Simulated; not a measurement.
Mg₂FeH₆ (Fm-3m) under several functionals

Plane-wave DFT with scalar-relativistic PAW potentials. The same structure was relaxed (cell and atoms, symmetry kept) in separate runs at each level. No spin polarisation.

```csv
level,cutoff (eV),k mesh,V (Å³/atom),a (Å),gap (eV),B0 (GPa)
PBE+D3(BJ),420,8×8×8,6.942,6.299,1.91,–
r2SCAN,500,8×8×8,7.143,6.359,2.48,85
PBE,420,8×8×8,7.296,6.404,1.88,–
```

Task: Where does PBEsol (420 eV, k mesh 8×8×8) fall?

Result: V (Å³/atom) 7.094, a (Å) 6.345, gap (eV) 1.80. Its volume is between those of PBE+D3(BJ) and r2SCAN. The usual order of volumes, PBEsol < PBE, holds here (7.094, 7.296 Å³/atom). As a rule PBEsol, built on the gradient expansion of slowly varying densities, lies between LDA and PBE; PBE's stronger gradient term for exchange weakens bonds. Adding D3 to PBE changes the volume by -4.9 %; the term is attractive, so it pulls cells in. In ionic crystals its C6 for cations, set by coordination number and not by charge, is often too large, so it can pull in too far. r2SCAN lies 2.1 % under PBE in volume. Each gap belongs to its own cell, so it mixes the functional's effect with that of the volume; gaps are the least found on the k mesh or on a band path.

Wall time of the runs with 9 atoms in the input, where recorded: PBEsol cell relaxation, 11 s; PBE cell relaxation, 14 s; PBE+D3(BJ) cell relaxation, 15 s; r2SCAN relaxation (7 runs), 14 to 47 s each; r2SCAN cell relaxation, 48 s. They ran on 2 threads of various Arm Neoverse and Intel Xeon processors. Each time covers all that its run computed. The hosts were shared, and the program was a development build.
